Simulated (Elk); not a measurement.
Ge: a sweep of one setting

```
CELL_PARAMETERS angstrom
-2.57449 2.57449 1.39741
2.57449 -2.57449 1.39741
2.57449 2.57449 -1.39741
ATOMIC_POSITIONS crystal
Ge 0.25000 0.75000 0.50000
Ge 0.50000 0.50000 0.00000
```

Atom numbers follow the list: Ge1, Ge2.

Conventional cell: a = 5.149 Å, b = 5.149 Å, c = 2.795 Å, α = 90.00°, β = 90.00°, γ = 90.00°. Around Ge (atom 1) lie 6 Ge at 2.67 to 2.79 Å.

The cell is the one relaxed in the Materials Project (mp-78), not relaxed further here; entries there can be hypothetical.

Sphere radii of the base run: Ge 2.32 bohr.

Method: DFT, PBE, all-electron APW+lo, Dirac cores, scalar-relativistic bands in Elk 11.2.3 with local patches.

Sampling and basis: a Γ-centred 12×12×12 k mesh, Fermi–Dirac smearing of 0.0544 eV, R·Kmax = 8 on the mean sphere radius, lmax = 10, no spin polarisation; no run of a second program bears this one out, and levels, gaps and moments can depend on Elk's basis and start. One setting is then changed at a time. Where lmaxapw falls under 7, lmaxo is cut to it too; an energy that falls with a smaller angular cutoff is a truncation error, not a better state.

| lmaxapw | free energy less the base's (meV/atom) | Vzz Ge2 (10²¹ V/m²) | Ge1 1s below the Fermi level (eV) | charge in the sphere of Ge1 (e) | loops | basis size at Γ |
| --- | --- | --- | --- | --- | --- | --- |
| 10 (base) | 0.0 | 2.64 | 10953.17 | 30.284 | 17 | 215 |
| 5 | -14.1 | 2.63 | 10953.17 | 30.284 | 17 | 215 |
| 12 | 0.1 | 2.64 | 10953.17 | 30.284 | 17 | 215 |

Timing: 3 timed runs behind this (inputs of 2 atoms) needed 68 s to 2.5 min of wall time each, on one thread of Arm Neoverse N1 (where recorded). Launch command: `OMP_NUM_THREADS=1 elk`. Some hosts were shared with other jobs.
